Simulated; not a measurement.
A 3-atom cell of Na2Te started from a crystallographic database at its r2SCAN geometry, run in a plane-wave code at 4 levels of theory. Spin-unpolarised throughout; all numbers are computed.

The r2SCAN input:
```yaml
crystal:
  lattice:
    - [0.0, 3.639075741, 3.639075741]
    - [3.639075741, 0.0, 3.639075741]
    - [3.639075741, 3.639075741, 0.0]
  atoms:
    - { symbol: Na, position: [0.25, 0.25, 0.25] }
    - { symbol: Na, position: [0.75, 0.75, 0.75] }
    - { symbol: Te, position: [0.0, 0.0, 0.0] }
kpoints:
  mp_grid: { grid: [6, 6, 6] }
  band_path:
    path:
      - [0.0, 0.0, 0.0]
      - [0.5, 0.0, 0.5]
      - [0.625, 0.25, 0.625]
      - [0.375, 0.375, 0.75]
      - [0.5, 0.5, 0.5]
      - [0.5, 0.25, 0.75]
    npoints: 1
hamiltonian:
  xc: r2scan
scf:
  occupations: { method: fixed }
  n_extra_bands: 4
output:
  forces: true
  stress: true
  eigenvalues: true
```

Main results, then, where recorded, the levels near the gap in eV from the Fermi energy (columns number the bands from 0), one row a point of the path (Γ, X, U, K, L, W):
```
Crystal: 3 atoms, lattice volume = 96.384 Å³
Symmetry: 48 space group operations
Space group: Fm-3m (ITA 225)
```
```
Basis set: ecut = 500 eV, 2445 PW (Γ)
k-points: 16 of 216
SCF converged after 6 iterations
Free energy (F): -9975.435176 eV
Fermi energy:    2.573224 eV
--- Stress (GPa, compression-positive) ---
        0.005092       0.000000       0.000000
        0.000000       0.005092       0.000000
        0.000000       0.000000       0.005092
  P = ⅓ Tr σ = 0.0051 GPa (0.051 kbar)
```
```tsv
band_14	band_15	band_16	band_17	band_18	band_19
0.000	0.000	0.000	2.668	6.320	6.320
-1.636	-0.600	-0.600	3.387	4.775	8.637
-1.398	-1.094	-0.470	4.021	5.613	7.513
-1.398	-1.094	-0.470	4.021	5.613	7.513
-1.795	-0.193	-0.193	4.148	5.966	5.966
-1.189	-1.189	-0.724	4.461	6.306	6.396
```

The r2SCAN gap is direct at Γ: 2.67 eV.

**Question.** In the first input these blocks are replaced (the band path and keys that only write files left aside):
```yaml
kpoints:
  mp_grid: { grid: [4, 4, 4] }
hamiltonian:
  xc: r2scanh
```
What comes out?

**Answer.**
```
Basis set: ecut = 500 eV, 2445 PW (Γ)
k-points: 8 of 64
hybrid outer 1: dexx = +9.927e-5 eV, tail = 7.30e-7 eV
hybrid outer 2: dexx = +5.650e-9 eV, tail = 1.68e-8 eV, Δε = 2.68e-4 eV
hybrid SCF converged: 2 outer / 7 inner (+3 warm-up)
Free energy (F): -9975.266911 eV
Fermi energy:    2.255045 eV
--- Stress (GPa, compression-positive) ---
       -0.049003       0.000000       0.000000
        0.000000      -0.049003       0.000000
        0.000000       0.000000      -0.049003
  P = ⅓ Tr σ = -0.0490 GPa (-0.490 kbar)
```
```tsv
band_14	band_15	band_16	band_17	band_18	band_19
0.000	0.000	0.000	3.134	6.866	6.866
-1.711	-0.630	-0.630	3.862	5.295	9.230
-1.462	-1.143	-0.493	4.511	6.151	8.094
-1.462	-1.143	-0.493	4.511	6.151	8.094
-1.879	-0.203	-0.203	4.652	6.503	6.503
-1.243	-1.243	-0.755	4.959	6.847	6.953
```
r2SCANh gives a direct gap of 3.13 eV at Γ. The mean stress, 0.0 GPa, is small, and the program warns that its thresholds are loose for a hybrid's stress.

**Question.** In the first input these blocks are replaced (the band path and keys that only write files left aside):
```yaml
kpoints:
  mp_grid: { grid: [4, 4, 4] }
hamiltonian:
  xc: hse06
```
What comes out?

**Answer.**
```
Basis set: ecut = 420 eV, 1893 PW (Γ)
k-points: 8 of 64
Exchange kernel: α = 0.2500, screened, ω = 0.2079 Å⁻¹, Wigner–Seitz truncation, v(0) = 1044.8143 eV·Å³, q-mesh 4×4×4
hybrid outer 1: dexx = +3.964e-3 eV, tail = 5.13e-5 eV
hybrid outer 2: dexx = +1.618e-7 eV, tail = 6.75e-9 eV, Δε = 3.07e-3 eV
hybrid SCF converged: 2 outer / 10 inner (+2 warm-up)
Free energy (F): -9960.599152 eV
Fermi energy:    2.292730 eV
--- Stress (GPa, compression-positive) ---
        0.095639       0.000000       0.000000
        0.000000       0.095639       0.000000
        0.000000       0.000000       0.095639
  P = ⅓ Tr σ = 0.0956 GPa (0.956 kbar)
```
```tsv
band_14	band_15	band_16	band_17	band_18	band_19
0.000	0.000	0.000	2.886	6.630	6.630
-1.791	-0.651	-0.651	3.761	4.988	8.892
-1.529	-1.183	-0.512	4.385	5.886	7.795
-1.529	-1.183	-0.512	4.385	5.886	7.795
-1.946	-0.214	-0.214	4.349	6.329	6.329
-1.299	-1.299	-0.775	4.872	6.639	6.664
```
The HSE06 gap is direct at Γ: 2.89 eV. The mean stress, +0.1 GPa, is small, and the program warns that its thresholds are loose for a hybrid's stress.

**Question.** Another run on the same cell gave
```
Basis set: ecut = 420 eV, 1893 PW (Γ)
k-points: 8 of 64
hybrid outer 1: dexx = +4.830e-3 eV, tail = 4.34e-5 eV
hybrid outer 2: dexx = +1.949e-7 eV, tail = 8.11e-9 eV, Δε = 2.83e-3 eV
hybrid SCF converged: 2 outer / 9 inner (+2 warm-up)
Free energy (F): -9959.717661 eV
Fermi energy:    2.001317 eV
--- Stress (GPa, compression-positive) ---
        0.113469       0.000000       0.000000
        0.000000       0.113469       0.000000
        0.000000       0.000000       0.113469
  P = ⅓ Tr σ = 0.1135 GPa (1.135 kbar)
```
```tsv
band_14	band_15	band_16	band_17	band_18	band_19
0.000	0.000	0.000	3.420	7.224	7.224
-1.831	-0.668	-0.668	4.312	5.575	9.494
-1.565	-1.214	-0.524	4.946	6.480	8.401
-1.565	-1.214	-0.524	4.946	6.480	8.401
-1.996	-0.220	-0.220	4.920	6.916	6.916
-1.330	-1.330	-0.795	5.438	7.224	7.265
```
Which level of theory and mesh gave it?

**Answer.** It is DDH-PBE0, judged by the exchange loop and the size of the gap (a near hybrid could fit too), on 4×4×4; the blocks that differ from the first input, but for the band path:
```yaml
crystal:
  host: atoms
kpoints:
  mp_grid: { grid: [4, 4, 4] }
hamiltonian:
  xc:
    exchange: pbe
    correlation: pbe
    exx: { coeff: inverse_dielectric }
```
DDH-PBE0 gives a direct gap of 3.42 eV at Γ. The mean stress, +0.1 GPa, is small, and the program warns that its thresholds are loose for a hybrid's stress.

The hybrids run on coarser meshes, which limits their stresses and small splittings of levels.

Totals of different functionals can't be compared.

Spin-orbit coupling is left out, which matters wherever the heavy atoms make up the band edges.

The meshes of the hybrids are coarse, so their gaps aren't converged to the digits shown.

Run times: 8 timed runs behind this (inputs of 3 atoms) took 2.3 to 63 s of wall time each (median 23 s), on 2 threads of Intel Xeon Platinum 8488C (Sapphire Rapids). Among them: PBE band structure, 2.3 s; r2SCAN single point, 2.6 s; PBE relaxation, 3.1 s; r2SCAN relaxation, 9.7 s; HSE06 single point, 48 s; r2SCANh single point, 60 s. Launch command: `dft run input.yaml --threads 2 --pin off --max-ram 2211MiB --backend cpu --events-out ev --progress --plain --runs-dir out`. The times give a sense of scale, and aren't a controlled comparison. The machines were shared, so the times are rough. The program was a development build.
